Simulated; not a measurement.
## SiC with Mn replacing Si: Gradients and hyperfine constants around a point defect

Defect: Mn replacing Si, neutral cell, 48 atoms; a supercell of SiC (space group P6_3mc) built from a structure deposited in the COD, with the ions relaxed around the defect (PBE).

```cif
data_structure
_symmetry_space_group_name_H-M 'P 1'
_symmetry_Int_Tables_number 1
_cell_length_a 6.1900
_cell_length_b 6.1900
_cell_length_c 15.1700
_cell_angle_alpha 90.000
_cell_angle_beta 90.000
_cell_angle_gamma 120.000
_cell_volume 503.38
loop_
_atom_site_label
_atom_site_type_symbol
_atom_site_fract_x
_atom_site_fract_y
_atom_site_fract_z
_atom_site_occupancy
Mn1 Mn 0.00034 0.00022 0.12561 1
Si2 Si 0.99827 0.49921 0.12411 1
Si3 Si 0.50128 0.00211 0.12414 1
Si4 Si 0.50129 0.49929 0.12413 1
Si5 Si 0.00040 0.00029 0.62519 1
Si6 Si 0.00015 0.50017 0.62531 1
Si7 Si 0.50051 0.00052 0.62531 1
Si8 Si 0.50052 0.50018 0.62531 1
Si9 Si 0.16678 0.33336 0.29276 1
Si10 Si 0.16679 0.83349 0.29277 1
Si11 Si 0.66695 0.33356 0.29198 1
Si12 Si 0.66689 0.83349 0.29279 1
Si13 Si 0.33363 0.16692 0.79180 1
Si14 Si 0.33382 0.66702 0.79145 1
Si15 Si 0.83388 0.16693 0.79180 1
Si16 Si 0.83388 0.66715 0.79180 1
Si17 Si 0.16765 0.33461 0.95803 1
Si18 Si 0.16766 0.83330 0.95803 1
Si19 Si 0.66714 0.33368 0.95778 1
Si20 Si 0.66635 0.83331 0.95803 1
Si21 Si 0.33399 0.16706 0.45871 1
Si22 Si 0.33356 0.66683 0.45952 1
Si23 Si 0.83340 0.16702 0.45872 1
Si24 Si 0.83341 0.66653 0.45873 1
C25 C 0.00078 0.00056 0.99606 1
C26 C 0.00040 0.50034 0.99922 1
C27 C 0.50056 0.00040 0.99925 1
C28 C 0.50059 0.50041 0.99925 1
C29 C 0.00032 0.00024 0.49978 1
C30 C 0.99997 0.50006 0.50017 1
C31 C 0.50043 0.00051 0.50017 1
C32 C 0.50044 0.50006 0.50018 1
C33 C 0.17143 0.34257 0.16818 1
C34 C 0.17139 0.82897 0.16821 1
C35 C 0.66691 0.33352 0.16685 1
C36 C 0.65809 0.82907 0.16831 1
C37 C 0.33367 0.16694 0.66692 1
C38 C 0.33376 0.66698 0.66664 1
C39 C 0.83380 0.16695 0.66691 1
C40 C 0.83380 0.66705 0.66691 1
C41 C 0.16747 0.33432 0.83288 1
C42 C 0.16746 0.83338 0.83288 1
C43 C 0.66711 0.33365 0.83305 1
C44 C 0.66661 0.83341 0.83289 1
C45 C 0.33401 0.16706 0.33364 1
C46 C 0.33351 0.66680 0.33508 1
C47 C 0.83330 0.16704 0.33366 1
C48 C 0.83332 0.66640 0.33367 1
```

Sites (sets of like atoms) are named by element and the number of their first atom in this list.

The defect sits at fractional position (0.0003, 0.0002, 0.1256).

All values are calculated (DFT, PBE, plane waves and PAW, scalar-relativistic, collinear spin, 420 eV cutoff, Γ-centred 4×4×2 k-points, Fermi–Dirac smearing 0.01 eV), not measured. Start moments as typed (μB): 3 on each Mn, none on the rest.

C_Q = eQV_zz/h, which is 24.18 MHz for Q = 1 b and V_zz = 10²¹ V/m²; η = (V_xx − V_yy)/V_zz.

Moments used: Q(55Mn) = 330.0 mb. A dash for C_Q marks nuclei without such a moment.

A_iso = (2μ₀/3) g_e μB g_N μN ρ_s(0)/(2S h), the Fermi-contact part, from the all-electron spin density at the nucleus; none is given for heavy atoms that carry spin.

The last gradient column comes from a run on the pure host: its own cell of 12 atoms at the same lattice, PBE, 10×10×2 k-points, ions relaxed with PBE. Small differences can come from the two k-meshes.

Question: List the sites by distance from the defect with their parameters.

Answer: The cell carries 3 unpaired electrons (S = 3/2).

| site | atoms alike | distance (Å) | V_zz (10²¹ V/m²) | η | C_Q (MHz) | V_zz (η) in the pure host | m (μB) | A_iso (MHz) |
| --- | --- | --- | --- | --- | --- | --- | --- | --- |
| Mn | 1 | 0.00 | -0.86 | 0.07 | -6.86 | Si -0.097 (0.00) | 2.34 | -77.9 (55Mn) |
| C33 | 2 | 1.95 | 0.37 | 0.62 | – | 0.034 (0.00) | -0.05 | -3.8 (13C) |
| C36 | 1 | 1.95 | 0.37 | 0.69 | – | 0.034 (0.00) | -0.05 | -3.7 (13C) |
| C25 | 1 | 1.97 | 0.13 | 0.08 | – | 0.18 (0.00) | -0.02 | -7.1 (13C) |
| Si2 | 1 | 3.09 | 1.07 | 0.27 | – | -0.097 (0.00) | 0.01 | -22.6 (29Si) |
| Si3 | 2 | 3.10 | 1.08 | 0.28 | – | -0.097 (0.00) | 0.01 | -22.7 (29Si) |
| Si9 | 1 | 3.10 | 0.58 | 0.04 | – | 0.17 (0.00) | 0.01 | -11.1 (29Si) |
| Si10 | 1 | 3.10 | 0.57 | 0.06 | – | 0.17 (0.00) | 0.01 | -11.1 (29Si) |
| Si12 | 1 | 3.10 | 0.55 | 0.08 | – | 0.17 (0.00) | 0.01 | -11.0 (29Si) |
| Si20 | 1 | 3.11 | 0.49 | 0.11 | – | 0.22 (0.00) | 0.01 | -7.0 (29Si) |
| Si17 | 2 | 3.11 | 0.48 | 0.18 | – | 0.22 (0.00) | 0.01 | -7.0 (29Si) |
| C45 | 1 | 3.63 | -0.063 | 0.44 | – | <0.005 | 0.00 | 0.3 (13C) |
| C38 | 1 | 7.83 | -0.011 | 0.21 | – | 0.034 (0.00) | 0.00 | 1.7 (13C) |
| Si7 | 1 | 8.19 | -0.11 | 0.09 | – | -0.097 (0.00) | 0.00 | -0.2 (29Si) |

The nearest sites are listed, then the nearest (where missing) and the farthest of each element: 14 of 36 sites, with |V_zz| up to 0.27 on the others.

Against the pure host, among the host's own atoms, the gradient tensor moves most on Si3 at 3.10 Å, by 1.03 along its most changed direction (V_zz from -0.097 to 1.08, now along another axis); on Si7, the farthest listed (8.19 Å), it moves by 0.02. On Si2 and Si3 the largest value lies along another axis than in the host, so the two V_zz can't be compared directly.

The impurity has 4 C at 1.95–1.97 Å.

The defect repeats with the cell of 48 atoms, so it feels its images. Si2, Si3, C38 and Si7 lie about as near to a second image as to the first, so V_zz and η there (zeros too) aren't those beside a lone defect. The centre was started off its lattice site, so that it could distort. The gap on the mesh is only 0.15 eV, so the electronic state itself may be unsound. With a gap of 0.2 eV on this mesh, small gradients can still move by 0.1 × 10²¹ V/m² or more as the k-mesh gets denser. Semilocal functionals spread defect spins too far and underestimate core polarisation. Measured constants also hold orbital terms, which on transition-metal ions can be as large as the contact part and opposite in sign. On Mn A_iso is a small difference of large parts, and can be wrong severalfold and even in sign.

Run times: of two timed runs behind this (inputs of 12 to 48 atoms), the shorter took 58 s of wall time and the longer 4.1 min, on 1 to 4 threads of Arm Neoverse N1 or Intel Xeon 6975P-C (Granite Rapids). Launch command of the longer: `dft run input.yaml --threads 4 --pin off --max-ram 10240MiB --backend cpu --events-out ev --progress --plain --runs-dir out`. The machines were shared, and the program was a development build.
